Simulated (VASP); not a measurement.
A calculation with VASP 6.6.1 of GeAs (ASE script, structure typed inline):

File run.py:

```python
from ase import Atoms
from ase.calculators.vasp import Vasp
from ase.dft.bandgap import bandgap

atoms = Atoms(
    ['As', 'Ge'],
    cell=[[-1.866595, 1.866595, 3.029037], [1.866595, -1.866595, 3.029037], [1.866595, 1.866595, -3.029037]],
    scaled_positions=[[0.415946, 0.415946, 0.0], [0.998054, 0.998054, 0.0]],
    pbc=True,
)
calc = Vasp(
    directory='calc',
    xc='rpbe',
    pp='PBE',
    setups='materialsproject',
    prec='Accurate',
    encut=520,
    ediff=1e-07,
    ismear=0,
    sigma=0.02,
    lreal=False,
    lasph=True,
    nelm=80,
    algo='Fast',
    isif=2,
    lwave=False,
    lcharg=True,
    lelf=True,
    lvhar=True,
    kpts=[10, 10, 10],
    gamma=True,
    nbands=16,
)
atoms.calc = calc

print('energy (eV):', atoms.get_potential_energy())
print('free energy (eV):', atoms.get_potential_energy(force_consistent=True))
print('forces (eV/A):')
print(atoms.get_forces())
print('stress (eV/A^3, Voigt):', atoms.get_stress())
print('Fermi level (eV):', calc.get_fermi_level())
gap, top, bottom = bandgap(calc)
print('band gap (eV):', gap, 'from (spin, k, band)', top, 'to', bottom)
```

Potentials or basis: VASP PAW PBE potentials, release 64 (As, Ge_d).

The run is started by

```console
$ python run.py
```

Measurements of this composition are mostly on another form, of space group No. 12.

Q: Write the same calculation in another form: native input, structure from a POSCAR.

A: As run:

The input INCAR:

```
SYSTEM = GeAs
  PREC = Accurate
  ENCUT = 520
  EDIFF = 1E-7
  ISMEAR = 0
  SIGMA = 0.02
  LREAL = .False.
  LASPH = .True.
  NELM = 60
  ALGO = Fast
  ISIF = 2
  LWAVE = .False.
  LCHARG = .False.
  GGA = RP
  NBANDS = 16
```

KPOINTS

```
Automatic mesh
0
Gamma
  10 10 10
  0 0 0
```

POSCAR

```
GeAs
1.0
   -1.8665950000      1.8665950000      3.0290370000
    1.8665950000     -1.8665950000      3.0290370000
    1.8665950000      1.8665950000     -3.0290370000
As Ge
1 1
Cartesian
    0.0000000000      0.0000000000      2.5198316480
    0.0000000000      0.0000000000      6.0462849880
```

Potentials or basis: VASP PAW PBE potentials, release 64 (As, Ge_d).

Launch:

```console
$ cat potpaw_PBE.64/As/POTCAR potpaw_PBE.64/Ge_d/POTCAR > POTCAR
$ mpirun -np 1 vasp_std > vasp.out
```

Both were run:

|  | ASE script, structure typed inline | native input, structure from a POSCAR |
| --- | --- | --- |
| Pressure | 1.6 GPa | 1.6 GPa |
| Largest force | 0.005 eV/Å | 0.005 eV/Å |
| Band gap on the k mesh | none (metal or under the smearing width) | none (metal or under the smearing width) |

Keys that steer only the numerical path or the files written may differ.

Caveat: the PAW data sets were made with another functional, which shifts forces and pressure a little.

Time and hardware: of two timed runs behind this (RPBE single point; inputs of 2 atoms), the shorter took 42 s of wall time and the longer 49 s, on one MPI rank of Intel Xeon 6975P-C (Granite Rapids). The hosts were shared with other jobs.
